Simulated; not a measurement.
## Point defect: Cu interstitial in BN

Level of theory: DFT PBE+D3(BJ), scalar-relativistic, plane waves, PAW. (420 eV cutoff, 2×2×2 k-mesh, shifted by half a step, Gaussian smearing of 0.01 eV, collinear spin)

Host crystal, relaxed:

```
CELL_PARAMETERS angstrom
1.25306 0.72345 3.29488
-1.25306 0.72345 3.29488
0.00000 -1.44691 3.29488
ATOMIC_POSITIONS crystal
B 0.99970 0.99970 0.99970
N 0.33274 0.33274 0.33274
```

Supercell of 48 atoms, rows in host cell vectors: -3 2 2; -3 3 -1; -3 -1 3. Atoms relax at the host's cell, keeping the symmetry that the supercell leaves at the site. The cell is small, so energies carry finite-size errors of tenths of an eV. The host's Kohn–Sham gap is 4.16 eV. Atoms are taken from and returned to the elements' standard states. Charged cells are corrected for image charges with the computed static dielectric tensor (mean 5.4) and aligned with the host's potential at far atoms (alignment terms reach 0.52 eV). No band-filling term is added, and the Fermi level counts from the host's valence band top.

Starting moments were lost in some runs.

Defect: Cu interstitial at (0.188, 0.500, 0.812) of the host cell.

**Question.** What is the formation energy of the neutral defect?

**Answer.** 4.64 eV.

**Question.** Does the neutral defect carry a moment, and how do its surroundings relax?

**Answer.** It changes the cell's moment by 1.00 μB. The nearest neighbours before are 1 N at 1.83 Å, 1 N at 1.85 Å, 2 B at 1.86 Å; after relaxation the atoms near the site are 1 B at 2.04 Å, 1 N at 2.04 Å, 1 B at 2.20 Å, 1 B at 2.21 Å, 2 N at 2.37 Å, 2 B at 2.63 Å; the largest move is 0.41 Å.

**Question.** Charges +1, 0 were computed. Which is stable where in the gap?

**Answer.** Among the charges computed the stable one is +1 at the valence band top, changing to 0 at 3.35 eV. Other sites of the defect weren't tried. Levels between neighbouring charges: (+1/0) 3.35 eV.

Wall times, where recorded: PBE+D3(BJ) single point (48 atoms), 15 s; PBE+D3(BJ) relaxation (2 runs, 49 atoms), 8.1 to 13 min each. They ran on 4 threads of Arm Neoverse V1. Launch command: `dft run input.yaml --threads 4 --pin off --max-ram 6144MiB --backend cpu --events-out ev --progress --plain --runs-dir out`. Each time covers all that its run computed. The machines were shared, and the program was a development build.
